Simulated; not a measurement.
## How far is PAW off for YS?

```
Y S
1.0
     0.00000    2.74365    2.74365
     2.74365    0.00000    2.74365
     2.74365    2.74365    0.00000
Y S
1 1
Cartesian
  2.7437 2.7437 2.7437
  0.0000 0.0000 0.0000
```

Atom numbers follow the list: Y1, S2.

The cell is COD entry 1539528, as deposited and not checked against the literature; nothing was relaxed.

Spin polarisation is left out, and whether a magnetic state lies lower isn't shown here.

Levels of theory: DFT, PBE, PAW with the program's default frozen-core files, scalar-relativistic; DFT, PBE, all-electron PAW with datasets made for the crystal, scalar-relativistic; DFT, PBE, all-electron LAPW, scalar-relativistic.

For PAW: a Γ-centred 8×8×8 k mesh, Fermi–Dirac smearing of 0.01 eV, cutoff 420 eV, no spin polarisation. The crystal-made all-electron datasets (AE datasets) take a cutoff of 240 eV at this cell. LAPW targets a basis error of 0.25 meV/atom. The runs share mesh, smearing and spin set-up. Plane-wave (PAW) pressures include the program's estimate of the Pulay term.

Stress and pressure are positive in compression.

Levels count from the Fermi level.

```csv
quantity,PAW,AE datasets,LAPW
pressure (GPa),2.37,2.37,2.37
highest filled level at Γ (eV),-0.183,-0.183,-0.183
highest filled level at W (eV),-5.243,-5.243,-5.243
lowest empty level at W (eV),0.839,0.839,0.839
highest filled level at X (eV),-2.337,-2.337,-2.337
lowest empty level at X (eV),1.888,1.888,1.889
```

Timing: 3 timed runs behind this (inputs of 2 atoms) took 3.4 to 6.6 s of wall time each, on one thread (processor not recorded). The program was a development build.
